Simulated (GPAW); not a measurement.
MoS2:

```xyz
6
Lattice="3.1690 0.0000 0.0000 -1.5845 2.7444 0.0000 0.0000 0.0000 12.3240" Properties=species:S:1:pos:R:3 pbc="T T T"
Mo    1.5845    0.9148    9.2430
Mo    0.0000    1.8296    3.0810
S     1.5845    0.9148    4.6461
S     0.0000    1.8296    7.6779
S     0.0000    1.8296   10.8081
S     1.5845    0.9148    1.5159
```

| Quantity | Value |
| --- | --- |
| Program | GPAW 26.7.0 |
| Task | relaxation of cell and atoms |
| Functional | LDA |
| Potentials or basis | the program's PAW data sets (release 1.2.1) made for this functional |
| Cutoff | 600 eV |
| Basis | pw |
| k mesh | 6 × 6 × 2 |
| Occupations | fermi-dirac, width 0.05 eV |
| Spin | no spin polarisation |

At the start: pressure -6.1 GPa; volume 17.86 Å³/atom.

How do energy, volume and symmetry change on relaxing?

Over 12 steps the energy falls by 14.2 meV/atom and the volume is 16.91 Å³/atom (-5.4 %); space group P6_3/mmc (No. 194, to 0.05 Å).

The path:
```
step  energy change (eV)  largest force (eV/Å)  pressure (GPa)  volume (Å³)
   1              0.0000                0.5224           -6.13       107.18
   2             -0.0298                0.3097           -4.75       106.66
   3             -0.0600                0.1862           -1.32       105.30
   4             -0.0637                0.1826           -1.15       105.08
   5             -0.0819                0.0240           -0.08       103.05
   6             -0.0820                0.0152           -0.14       103.07
   7             -0.0826                0.0221           -0.41       103.03
   8             -0.0833                0.0557           -0.63       102.84
   9             -0.0845                0.0817           -0.74       102.28
  10             -0.0851                0.0622           -0.49       101.68
  11             -0.0854                0.0195           -0.14       101.43
  12             -0.0854                0.0006            0.00       101.43
```

Final structure:
```xyz
6
Lattice="3.1190 0.0000 0.0000 -1.5595 2.7011 0.0000 0.0000 0.0000 12.0399" Properties=species:S:1:pos:R:3 pbc="T T T"
Mo    1.5595    0.9004    9.0299
Mo    0.0000    1.8007    3.0100
S     1.5595    0.9004    4.5624
S     0.0000    1.8007    7.4775
S     0.0000    1.8007   10.5823
S     1.5595    0.9004    1.4576
```

Caveat: the k mesh is coarse; the real-space grid changes only in steps as the cell moves.

The LDA cell relaxation behind this (6 atoms in its input) took 11 min on one thread of Arm Neoverse V1. The host was shared with other jobs.
